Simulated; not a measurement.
## TaAl3: strain and displacement

```
CELL_PARAMETERS angstrom
-1.92060 1.92060 4.27010
1.92060 -1.92060 4.27010
1.92060 1.92060 -4.27010
ATOMIC_POSITIONS crystal
Ta 0.50000 0.50000 0.00000
Al 0.00000 0.00000 0.00000
Al 0.75000 0.25000 0.50000
Al 0.25000 0.75000 0.50000
```

Atoms are numbered in the order listed.

The geometry is COD entry 4312726, unchecked; take it as a test cell.

No spin–orbit coupling, which matters for the heavy atoms here.

Level of theory: DFT, LDA, PAW with the program's default frozen-core files, scalar-relativistic.

Settings: a Γ-centred 15×15×15 k mesh, Fermi–Dirac smearing of 0.05 eV, cutoff 420 eV, no spin polarisation; the PAW files were made with PBE, and the program remakes their frozen cores for this functional.

The unchanged cell is at -4.77 GPa.

In a metal, stresses and small energies carry noise from the k mesh.

x, y and z are the Cartesian axes of the cell as listed; fractional coordinates follow a strain, and an engineering shear is twice the off-diagonal strain component.

Problem. With this change (equal xy, yz and zx engineering shear strains of -2 %), what becomes of the energy and stress and forces?

Solution. Energy change +6.5 meV/atom; stress change (xx, yy, zz, yz, xz, xy) 0.20, 0.20, 0.19, 2.07, 2.07, 2.61 GPa, compression positive; change of the force on Al4 (0.044, -0.044, 0.000) eV/Å.

With equal xy, yz and zx engineering shear strains of -1 %: energy change +1.6 meV/atom; stress change (xx, yy, zz, yz, xz, xy) 0.05, 0.05, 0.05, 1.03, 1.03, 1.30 GPa, compression positive; change of the force on Al4 (0.023, -0.023, 0.000) eV/Å.

With equal xy, yz and zx engineering shear strains of +1 %: energy change +1.6 meV/atom; stress change (xx, yy, zz, yz, xz, xy) 0.05, 0.05, 0.05, -1.02, -1.02, -1.29 GPa, compression positive; change of the force on Al3 (0.023, -0.023, 0.000) eV/Å.

Problem. With this change (equal xy, yz and zx engineering shear strains of +2 %), what becomes of the energy and stress and forces?

Solution. Energy change +6.4 meV/atom; stress change (xx, yy, zz, yz, xz, xy) 0.20, 0.20, 0.19, -2.04, -2.04, -2.58 GPa, compression positive; change of the force on Al3 (0.047, -0.047, 0.000) eV/Å.

Time and hardware: 5 timed runs behind this (inputs of 4 atoms) took 51 to 75 s of wall time each (median 69 s), on one thread of Arm Neoverse V1 or Arm Neoverse V2. Launch command: `dft run input.yaml --threads 1 --pin off --max-ram 4096MiB --backend cpu --events-out ev --progress --plain --runs-dir out`. The hosts were shared, and the program was a development build.
